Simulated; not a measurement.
Y2CN2O2 (P-3m1) from a database of computed structures, relaxed with r2SCAN. Space group P-3m1 (No. 164), trigonal; conventional cell a = 3.707 Å, c = 8.181 Å, 13.91 Å³ an atom. Y has 4 O at 2.22–2.30 Å and 3 N at 2.56 Å; C has 2 N at 1.23 Å; N has 1 C at 1.23 Å and 3 Y at 2.56 Å; O has 4 Y at 2.22–2.30 Å.

```yaml
crystal:
  lattice:
    - [3.70741, 0.00000, 0.00000]
    - [-1.85371, 3.21071, 0.00000]
    - [0.00000, 0.00000, 8.18120]
  atoms:
    - { symbol: Y, position: [0.33333, 0.66667, 0.67744] }
    - { symbol: Y, position: [0.66667, 0.33333, 0.32256] }
    - { symbol: C, position: [0.00000, 0.00000, 0.00000] }
    - { symbol: N, position: [0.00000, 0.00000, 0.14996] }
    - { symbol: N, position: [0.00000, 0.00000, 0.85004] }
    - { symbol: O, position: [0.33333, 0.66667, 0.39673] }
    - { symbol: O, position: [0.66667, 0.33333, 0.60327] }
```

The questions ask for values computed with a plane-wave code on this geometry. Calculated for a static, non-magnetic cell.

Q: What gap does r2SCAN give, and where are the band edges?

A: The r2SCAN gap is indirect, 4.37 eV (k = (-0.062, 0, 0.089) to Γ), below the direct gap of 4.38 eV at Γ. Least and direct gap differ so little that the kind isn't settled.

Q: How does the gap change from r2SCAN to PBE+SOC (12×12×4)?

A: The PBE+SOC gap is direct at Γ: 4.03 eV. The gap differs by -0.34 eV from r2SCAN's.

Q: What does HSE06 give for the gap (6×6×2 mesh)?

A: The HSE06 gap is indirect, 5.207 eV (k = (-0.062, 0, 0.089) to Γ), below the direct gap of 5.212 eV at Γ. Least and direct gap differ so little that the kind isn't settled. The gap differs by +0.83 eV from r2SCAN's.

Q: How does the gap change from r2SCAN to PBE0 (6×6×2)?

A: The PBE0 gap is indirect, 5.94 eV (k = (-0.062, 0, 0.089) to Γ), below the direct gap of 5.95 eV at Γ. Least and direct gap differ so little that the kind isn't settled. The gap differs by +1.57 eV from r2SCAN's.

Q: What do these levels agree on?

A: Direct and least gap lie within 0.04 eV at some levels, so the kind of gap isn't settled.

Only the levels marked +SOC include spin-orbit coupling.

Where an edge lies off the special points, it is a point of the mesh or the k point where a search put PBE's edge or least direct gap, reused for the other functionals, whose own edges may lie a little apart.

Coordinates of k points refer to the reciprocal vectors of the primitive cell of the runs.

The meshes of the hybrids are coarse, so their gaps aren't converged to the digits shown.

PBE's own run along the path (4.05 eV) came before the search for the edges and missed one, so it isn't listed.

Time and hardware: 7 timed runs behind this (inputs of 7 atoms) took 5.3 to 72 s of wall time each (median 31 s), on 4 threads of Arm Neoverse V1. Among them: PBE band structure, 5.3 s; r2SCAN single point, 8.6 s; PBE relaxation, 27 s; r2SCAN relaxation, 45 s; PBE0 single point, 71 s; HSE06 single point, 72 s. Launch command: `dft run input.yaml --threads 4 --pin off --max-ram 5529MiB --backend cpu --events-out ev --progress --plain --runs-dir out`. This isn't a like-for-like benchmark. The hosts were shared, so the times are rough. The program was a development build.
